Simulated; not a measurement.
# SnI2: the cell at several levels of theory

An exercise on one series of results from a longer session: the logs are not shown, and one member is left open.

The runs shown are made with an electronic-structure code. PAW datasets, plane waves, zero pressure. (Simulation; spin polarisation is off.)

### Starting point

The symmetry is P4_2/mnm (No. 136, tetragonal); a = 7.584 Å, c = 4.619 Å in the conventional setting, 44.28 Å³ an atom. Around Sn lie 6 I at 3.17–3.18 Å; around I lie 3 Sn at 3.17–3.18 Å.

The structure in full:

```cif
data_structure
_symmetry_space_group_name_H-M 'P4_2/mnm'
_symmetry_Int_Tables_number 136
_cell_length_a 7.5839
_cell_length_b 7.5839
_cell_length_c 4.6195
_cell_angle_alpha 90.000
_cell_angle_beta 90.000
_cell_angle_gamma 90.000
_cell_volume 265.69
loop_
_atom_site_label
_atom_site_type_symbol
_atom_site_symmetry_multiplicity
_atom_site_Wyckoff_symbol
_atom_site_fract_x
_atom_site_fract_y
_atom_site_fract_z
_atom_site_occupancy
Sn1 Sn 2 a 0.00000 0.00000 0.00000 1
I1 I 4 f 0.29597 0.29597 0.00000 1
```

Set-up of the first run:

File input.yaml:

```yaml
crystal:
  lattice:
    - [7.58387907, 0.0, 0.0]
    - [0.0, 7.58387907, 0.0]
    - [0.0, 0.0, 4.61945766]
  atoms:
    - { symbol: Sn, position: [0.0, 0.0, 0.0] }
    - { symbol: Sn, position: [0.5, 0.5, 0.5] }
    - { symbol: I, position: [0.2959747, 0.2959747, 0.0] }
    - { symbol: I, position: [0.7040253, 0.7040253, 0.0] }
    - { symbol: I, position: [0.7959747, 0.2040253, 0.5] }
    - { symbol: I, position: [0.2040253, 0.7959747, 0.5] }
kpoints:
  mp_grid: { grid: [4, 4, 6] }
hamiltonian:
  xc: pbe
scf:
  occupations: { method: fermi_dirac, width: 0.02 }
relax:
  f_tol: 0.005
  cell: {}
```

The run is started by

```console
dft run input.yaml --threads 4 --pin off --max-ram 5529MiB --backend cpu --events-out ev --progress --plain --runs-dir out
```

Steps of the session up to this table: Relaxation with PBE; Relaxation with r2SCAN; PBEsol: cell and atoms; LDA: cell and atoms.

One of the session's tables, all rows but one given; the rest of the session is left out.

| level | a (Å) | c (Å) | volume (Å³/atom) |
| --- | --- | --- | --- |
| PBE | 7.625 | 4.696 | 45.514 |
| r2SCAN | ? | ? | ? |
| PBEsol | 7.492 | 4.551 | 42.578 |
| LDA | 7.415 | 4.469 | 40.953 |

**Question.** Estimate the row for r2SCAN.

The run gave: a (Å): 7.570; c (Å): 4.643; volume (Å³/atom): 44.344. In the column «a (Å)» it lies between PBEsol (7.492) and PBE (7.625).

What this shows: The first relaxation changed the volume by +2.8 % from the start. LDA gives the smallest cell and PBE the largest; they differ by 11.1 % in volume, a mean of 3.6 % in length.

Wall time of the runs with 6 atoms in the input: PBE relaxation, 27 s; LDA relaxation, 29 s; PBEsol relaxation, 34 s; r2SCAN relaxation, 52 s. They ran on 4 threads of Arm Neoverse V1. This isn't a like-for-like benchmark. The hosts were shared, so the times are rough. The program was a development build.
